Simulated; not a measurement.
# MnAu (Pm-3m) in the unnamed code: convergence with wavefunction cutoff

Aim: find how far wavefunction cutoff must go before the results for MnAu settle, at r2SCAN. This setting moves, with any that are tied to it; all else stays.

All numbers are computed with the unnamed code; they aren't measurements. Logs are shortened: lines on timing, memory, paths and dates and some standing lists are left out, and cuts for length are marked.

## (1) The crystal as given

It takes space group Pm-3m (No. 221, cubic). Conventional cell: a = 3.208 Å, b = 3.208 Å, c = 3.208 Å, α = 90.00°, β = 90.00°, γ = 90.00°. Au (site symmetry m-3m) is surrounded by 8 Mn at 2.78 Å. Around Mn (site symmetry m-3m) lie 8 Au at 2.78 Å.

The cell comes from a database or a generator and needn't be the stable form of this composition.

## (2) With wavefunction cutoff 400 eV

Contents of input.yaml:

```yaml
crystal:
  lattice:
    - [3.20775807, 0.0, 0.0]
    - [0.0, 3.20775807, 0.0]
    - [0.0, 0.0, 3.20775807]
  atoms:
    - { symbol: Au, position: [0.0, 0.0, 0.0] }
    - { symbol: Mn, position: [0.5, 0.5, 0.5], spin: 4.0 }
hamiltonian:
  xc: r2scan
  pseudopotentials: { kind: paw, source: jth }
magnetization:
  spin_polarized: true
kpoints:
  mp_grid: { grid: [7, 7, 7] }
scf:
  occupations: { method: cold, width: 0.1 }
output:
  forces: true
  stress: true
  eigenvalues: true
basis:
  ecutwfc: "400 eV"
```

Potentials or basis: JTH PAW.

The run is started by

```bash
$ dft run input.yaml --threads 2 --pin off --max-ram 5632MiB --backend cpu --events-out ev --progress --plain --runs-dir out
```

The program printed:

```text
Warning: basis.ecutwfc = 400 eV is below the records' recommended 1290 eV, and the density's cutoff is lower with it unless basis.ecutrho_ratio is high enough to keep the records' density cutoff: compare with a run at a higher cutoff
Warning: the checks of this Au dataset prove no rule for summing its radial tables, as where they were carried onto another mesh than they were made on, and Gregory's rule is taken, under which a leading mesh point left out moves its sums only by what lay on the interval it spanned. That does not make them correct, and they differ from Quantum ESPRESSO's on this file; a re-export a fraction of a mesh step off can move them. hamiltonian.pseudopotentials.radial_quadrature: simpson_from_first_knot sums it by `pw.x`'s rule; on a PAW file no value gives `pw.x`'s numbers. What more to know: hamiltonian.pseudopotentials.radial_quadrature, in the input reference
Warning: the checks of this Mn dataset prove no rule for summing its radial tables, as where they were carried onto another mesh than they were made on, and Gregory's rule is taken, under which a leading mesh point left out moves its sums only by what lay on the interval it spanned. That does not make them correct, and they differ from Quantum ESPRESSO's on this file; a re-export a fraction of a mesh step off can move them. hamiltonian.pseudopotentials.radial_quadrature: simpson_from_first_knot sums it by `pw.x`'s rule; on a PAW file no value gives `pw.x`'s numbers. What more to know: hamiltonian.pseudopotentials.radial_quadrature, in the input reference
Warning: RAYON_NUM_THREADS=2 ignored (pool sized by the plan → 2); use --threads N
Engine: dft, x86_64-unknown-linux-gnu
Pseudopotentials: kind: paw
Pseudopotential: Au, paw, valence charge 11, recommended cutoff 750 eV (normal), Au.paw
Pseudopotential: Mn, paw, valence charge 15, recommended cutoff 1290 eV (normal), Mn.paw
Functional definition: r2SCAN
  parameter k0 = 0.174
  parameter k1 = 0.065
  parameter a1 = 4.9479
  exchange = r2scan_x(k0 = k0, k1 = k1, a1 = a1)
  correlation = r2scan_c
Crystal: 2 atoms, lattice volume = 33.007 Å³
Basis set: ecut = 400 eV, 619 PW (Γ), exchange–correlation on 96×96×96 points (64 copies of the dense FFT grid, shifted against one another)
Bands: 19, of which v1, the nominal top of the filled ones, is band 13 counted from 1 (12 counted from 0)
Symmetry: 48 space group operations
Space group: Pm-3m (ITA 221), of the structure as read, at distance tolerance 3.2e-5 Å
Magnetic group: BNS 221.92 (UNI 1594), of the structure as read, at distance tolerance 3.2e-5 Å
k-points: 20 of 343
Non-local potential: Au, projectors of the file, l = 0: 2, l = 1: 2, l = 2: 2
Non-local potential: Mn, projectors of the file, l = 0: 2, l = 1: 2, l = 2: 2
PAW form: soft (Blöchl's): semilocal exchange-correlation on the pseudo side does not see the compensation charge
PAW frozen core: Au, regenerated for the run's functional (the file was generated under x = pbe(κ = 0.804, μ = 0.2195149727645171), c = pbe(β = 0.06672455060314922))
PAW frozen core: Mn, regenerated for the run's functional (the file was generated under x = pbe(κ = 0.804, μ = 0.2195149727645171), c = pbe(β = 0.06672455060314922))
PAW one-centre angular grid: Au, 590 points (default); XC on 160 Gauss nodes
PAW one-centre angular grid: Mn, 590 points (default); XC on 160 Gauss nodes
Initial density: superposition of atomic densities (chi_scale 0.1, normalization cell, long waves kept (reshape's long-wave potential 0.00 eV rms))
Starting moments: Σ|m| = 4 μB on 1 of 2 sites
Initial wavefunctions: pseudopotential atomic-orbital guess
Functional: x = r2scan, c = r2scan; τ floored in thin density (d = 2e-4 eV/Å³)
SCF iter   1: F=—  HF=-14465.813529 eV  |F-HF|=—  |Δ(HF+E_count)|=         —  Δρ=6.27e-2 (↑6.27e-2 ↓6.00e-2)  dr2=6.44e0  dr2_τ=3.68e-2  dr2_m=2.29e-1  M=4.066 μB ∫|m|=4.112 μB  β_m=1.00  ethr=3.10e-3  ⟨swp⟩=7.6  Hψ=4787  notcnv=0
Mixer restart at iter 1: flushing history
[... 21 lines left out ...]
SCF iter  19: F=—  HF=-14464.883632 eV  |F-HF|=—  |Δ(HF+E_count)|=   1.13e-5  S|Δr|=    0.00e0  Δρ=1.07e-5 (↑9.96e-6 ↓1.07e-5)  dr2=3.12e-9  dr2_τ=1.18e-8  dr2_m=3.13e-8  M=4.350 μB ∫|m|=4.576 μB  β_m=1.20  ethr=2.75e-11  ⟨swp⟩=9.7  Hψ=4387  notcnv=0  κ⁻¹=3.2e-5(r=8)
SCF iter  20: F=-14464.883632 eV  HF=-14464.883633 eV  |F-HF|=3.10e-7  |Δ(HF+E_count)|=   3.76e-7  S|Δr|=    0.00e0  Δρ=7.30e-6 (↑6.56e-6 ↓7.30e-6)  dr2=2.38e-9  dr2_τ=4.75e-9  dr2_m=1.39e-8  M=4.350 μB ∫|m|=4.576 μB  ethr=1.20e-11  ⟨swp⟩=6.8  Hψ=3225  notcnv=0
SCF 1 converged in 20 iterations: F = -14464.883632 eV  dr2 = 2.38e-9
this state was not tested for a lower state beside it, because cold or Methfessel-Paxton smearing, or corrected tetrahedra, fill the levels in a way that the test cannot read (fill_not_monotonic; see scf.lower_state_search)
SCF converged after 20 iterations
Magnetization: 4.3496 μB (15.1748 up, 10.8252 down)
Absolute magnetization: 4.5811 μB (∫|ρ↑−ρ↓|, with the PAW one-centre terms)
Spin contamination: 0.1588 ħ² per cell (⟨S²⟩ above its minimum at these occupations)
Per-site moments (μB) at R_I (Å): [(0.08454158234719948, 1.1459249908484985), (4.209712931214344, 1.1459249908484985)]
Free energy (F): -14464.883632 eV
Harris-Foulkes:  -14464.883633 eV  (|F-HF|=3.10e-7)
Internal energy: -14464.886127 eV  (E = F + TS)
E sigma→0 (E₀):  -14464.884464 eV
Entropy (-TS):   0.002495 eV (1.247 meV/atom)
Fermi energy:    15.378047 eV
--- Per-component energies (eV) ---
  E_band       = -139.294880
  E_kinetic    = 586.471245
  E_local      = -2020.477883  (includes V_loc(G=0)·N_el)
  E_nonlocal   = 87.125021
  E_hartree    = 786.596037
  E_xc         = -172.385323
  E_vxc        = -248.184010  (∫ρ·V_xc dr)
  E_paw        = -10935.625841  (= ΣΔE_a)
  E_vpaw       = -136.861728  (= ΣTr[D̂ρ^β])
  E_aug_tail   = 0.000207  (compensation charges beyond the density's cutoff)
  E_vtau       = 19.441579  (kinetic-family band-sum trace: ∫τ·v_τ [+ j·A + Jᵃ·Aᵃ] dr)
  E_ewald      = -2797.422443
  E_core_change = 0.832853  (= ΣΔE_core)
  E_smearing   = 0.002495  (= −TS)
  E_closure    = -0.000000  (closes the sum)
  Σ components = -14464.883632   (vs F -14464.883632, Δ=0.00e0)
--- Forces (eV/Å), atoms counted from 1 ---
  atom   1  Au    -0.00000000     0.00000000    -0.00000000
  atom   2  Mn     0.00000000     0.00000000     0.00000000
  max |Σ_I F_I| component: 2.29e-29 eV/Å
--- Stress (GPa, compression-positive) ---
        0.539712       0.000000       0.000000
       -0.000000       0.539712       0.000000
        0.000000       0.000000       0.539712
  P = ⅓ Tr σ = 0.5397 GPa (5.397 kbar)
--- Band table (eV; the first three rows and the last of 40) ---
  k-point 0 ↑: bands = ["-69.8426", "-37.2869", "-37.2869", "-37.2869", "5.8552", "8.7955", "8.7955", "10.7537", "10.7537", "10.7537", "12.4478", "12.4478", "13.3486", "13.3486", "13.3486", "21.9742", "21.9742", "21.9742", "27.4262"]
  k-point 1 ↑: bands = ["-69.8422", "-37.2905", "-37.2865", "-37.2865", "6.2199", "8.9277", "8.9911", "10.7232", "10.7232", "10.8503", "12.2947", "12.5070", "13.0670", "13.0670", "13.2347", "19.8939", "22.7080", "22.7080", "28.0365"]
  k-point 2 ↑: bands = ["-69.8415", "-37.3007", "-37.2854", "-37.2854", "7.2063", "9.2824", "9.4856", "10.6615", "10.6615", "11.1102", "11.8922", "12.5153", "12.5153", "12.6543", "12.9358", "16.7296", "24.5931", "24.5931", "28.1624"]
  k-point 19 ↓: bands = ["-63.9594", "-31.4709", "-31.4709", "-31.4698", "9.4598", "9.5582", "9.5582", "12.0449", "12.0449", "13.7304", "14.8621", "14.8621", "18.5328", "18.5328", "19.3615", "21.2111", "22.3311", "22.3311", "23.9513"]
```

Wall time 11 s (2 threads of Intel Xeon at 2.50GHz (Skylake/Cascade Lake), shared host); peak memory 0.36 GiB.

What came out:

* Free energy: -14464.8836 eV
* Pressure: 0.5 GPa
* Band gap on the k mesh: none (metal or under the smearing width)
* Net moment: 4.35 μB per cell
* Absolute moment: 4.58 μB per cell
* Site moments: Au +0.08; Mn +4.21 μB

## (3) With wavefunction cutoff 500 eV

Edit input.yaml of step 2 so:

```diff
@@ -22,2 +22,2 @@
 basis:
-  ecutwfc: "400 eV"
+  ecutwfc: "500 eV"
```

Potentials or basis: JTH PAW.

The run is started by

```bash
$ dft run input.yaml --threads 2 --pin off --max-ram 5632MiB --backend cpu --events-out ev --progress --plain --runs-dir out
```

Wall time 12 s (2 threads of Intel Xeon at 2.50GHz (Skylake/Cascade Lake), shared host); peak memory 0.37 GiB.

Results:

```
Free energy            : -14465.0426 eV
Pressure               : 0.6 GPa
Band gap on the k mesh : none (metal or under the smearing width)
Net moment             : 4.35 μB per cell
Absolute moment        : 4.58 μB per cell
Site moments           : Au +0.08; Mn +4.21 μB
```

## (4) With wavefunction cutoff 600 eV

Edit input.yaml of step 3 so:

```diff
@@ -22,2 +22,2 @@
 basis:
-  ecutwfc: "500 eV"
+  ecutwfc: "600 eV"
```

The run is started by

```bash
$ dft run input.yaml --threads 2 --pin off --max-ram 5632MiB --backend cpu --events-out ev --progress --plain --runs-dir out
```

Wall time 16 s (2 threads of Intel Xeon at 2.50GHz (Skylake/Cascade Lake), shared host); peak memory 0.41 GiB.

Results:

* Free energy: -14465.1333 eV
* Pressure: 0.6 GPa
* Band gap on the k mesh: none (metal or under the smearing width)
* Net moment: 4.35 μB per cell
* Absolute moment: 4.58 μB per cell
* Site moments: Au +0.08; Mn +4.21 μB

## (5) With wavefunction cutoff 700 eV

Edit input.yaml of step 4 so:

```diff
@@ -22,2 +22,2 @@
 basis:
-  ecutwfc: "600 eV"
+  ecutwfc: "700 eV"
```

The run is started by

```bash
$ dft run input.yaml --threads 2 --pin off --max-ram 5632MiB --backend cpu --events-out ev --progress --plain --runs-dir out
```

Wall time 18 s (2 threads of Intel Xeon at 2.50GHz (Skylake/Cascade Lake), shared host); peak memory 0.46 GiB.

What came out:

| Property | Result |
| --- | --- |
| Free energy | -14465.1434 eV |
| Pressure | 0.6 GPa |
| Band gap on the k mesh | none (metal or under the smearing width) |
| Net moment | 4.35 μB per cell |
| Absolute moment | 4.58 μB per cell |
| Site moments | Au +0.08; Mn +4.21 μB |

## (6) With wavefunction cutoff 850 eV

Edit input.yaml of step 5 so:

```diff
@@ -22,2 +22,2 @@
 basis:
-  ecutwfc: "700 eV"
+  ecutwfc: "850 eV"
```

Potentials or basis: JTH PAW.

The run is started by

```bash
$ dft run input.yaml --threads 2 --pin off --max-ram 5632MiB --backend cpu --events-out ev --progress --plain --runs-dir out
```

Run time: 21 s. Hardware: 2 threads of Intel Xeon at 2.50GHz (Skylake/Cascade Lake), shared host; peak memory 0.51 GiB.

Results (log left out):

```
Free energy            : -14465.1515 eV
Pressure               : 0.6 GPa
Band gap on the k mesh : none (metal or under the smearing width)
Net moment             : 4.35 μB per cell
Absolute moment        : 4.58 μB per cell
Site moments           : Au +0.08; Mn +4.21 μB
```

## (7) With wavefunction cutoff 1000 eV

Edit input.yaml of step 6 so:

```diff
@@ -22,2 +22,2 @@
 basis:
-  ecutwfc: "850 eV"
+  ecutwfc: "1000 eV"
```

The run is started by

```bash
$ dft run input.yaml --threads 2 --pin off --max-ram 5632MiB --backend cpu --events-out ev --progress --plain --runs-dir out
```

Run time: 26 s. Hardware: 2 threads of Intel Xeon at 2.50GHz (Skylake/Cascade Lake), shared host; peak memory 0.59 GiB.

It converged, with:

| Quantity | Value |
| --- | --- |
| Free energy | -14465.1585 eV |
| Pressure | 0.6 GPa |
| Band gap on the k mesh | none (metal or under the smearing width) |
| Net moment | 4.35 μB per cell |
| Absolute moment | 4.58 μB per cell |
| Site moments | Au +0.08; Mn +4.21 μB |

## (8) With wavefunction cutoff 1200 eV

Edit input.yaml of step 7 so:

```diff
@@ -22,2 +22,2 @@
 basis:
-  ecutwfc: "1000 eV"
+  ecutwfc: "1200 eV"
```

The run is started by

```bash
$ dft run input.yaml --threads 2 --pin off --max-ram 5632MiB --backend cpu --events-out ev --progress --plain --runs-dir out
```

Wall time 31 s (2 threads of Intel Xeon at 2.50GHz (Skylake/Cascade Lake), shared host); peak memory 0.69 GiB.

The run converged. Its results:

| Property | Result |
| --- | --- |
| Free energy | -14465.1598 eV |
| Pressure | 0.6 GPa |
| Band gap on the k mesh | none (metal or under the smearing width) |
| Net moment | 4.35 μB per cell |
| Absolute moment | 4.58 μB per cell |
| Site moments | Au +0.08; Mn +4.21 μB |

## (9) With wavefunction cutoff 1400 eV

Edit input.yaml of step 8 so:

```diff
@@ -22,2 +22,2 @@
 basis:
-  ecutwfc: "1200 eV"
+  ecutwfc: "1400 eV"
```

Potentials or basis: JTH PAW.

The run is started by

```bash
$ dft run input.yaml --threads 2 --pin off --max-ram 5632MiB --backend cpu --events-out ev --progress --plain --runs-dir out
```

Wall time 37 s (2 threads of Intel Xeon at 2.50GHz (Skylake/Cascade Lake), shared host); peak memory 0.73 GiB.

It converged, with:

| Quantity | Value |
| --- | --- |
| Free energy | -14465.1606 eV |
| Pressure | 0.6 GPa |
| Band gap on the k mesh | none (metal or under the smearing width) |
| Net moment | 4.35 μB per cell |
| Absolute moment | 4.58 μB per cell |
| Site moments | Au +0.08; Mn +4.21 μB |

## (10) With wavefunction cutoff 1700 eV

Edit input.yaml of step 9 so:

```diff
@@ -22,2 +22,2 @@
 basis:
-  ecutwfc: "1400 eV"
+  ecutwfc: "1700 eV"
```

The run is started by

```bash
$ dft run input.yaml --threads 2 --pin off --max-ram 5632MiB --backend cpu --events-out ev --progress --plain --runs-dir out
```

Run time: 45 s. Hardware: 2 threads of Intel Xeon at 2.50GHz (Skylake/Cascade Lake), shared host; peak memory 0.91 GiB.

Results (log left out):

- Free energy: -14465.1616 eV
- Pressure: 0.6 GPa
- Band gap on the k mesh: none (metal or under the smearing width)
- Net moment: 4.35 μB per cell
- Absolute moment: 4.58 μB per cell
- Site moments: Au +0.08; Mn +4.21 μB

## (11) Summary

| wavefunction cutoff | energy less the tightest run, at zero smearing (meV/atom) | pressure (GPa) | SCF cycles | CPU time (s) | peak memory (GiB) |
| --- | --- | --- | --- | --- | --- |
| 400 eV | 138.93 | 0.54 | 20 | 14 | 0.36 |
| 500 eV | 59.44 | 0.56 | 20 | 15 | 0.37 |
| 600 eV | 14.11 | 0.60 | 21 | 23 | 0.41 |
| 700 eV | 9.06 | 0.59 | 21 | 27 | 0.46 |
| 850 eV | 5.00 | 0.59 | 19 | 32 | 0.51 |
| 1000 eV | 1.51 | 0.57 | 19 | 45 | 0.59 |
| 1200 eV | 0.86 | 0.57 | 17 | 49 | 0.69 |
| 1400 eV | 0.46 | 0.57 | 21 | 65 | 0.73 |
| 1700 eV | 0.00 | 0.57 | 19 | 81 | 0.91 |

Against the tightest run, the energy stays within 1 meV/atom from 1200 eV on; the pressure stays within 0.1 GPa from 400 eV on. The tightest run that finished is the yardstick and may itself not be fully converged.

Caveats: the magnetic or orbital state may not be the lowest.
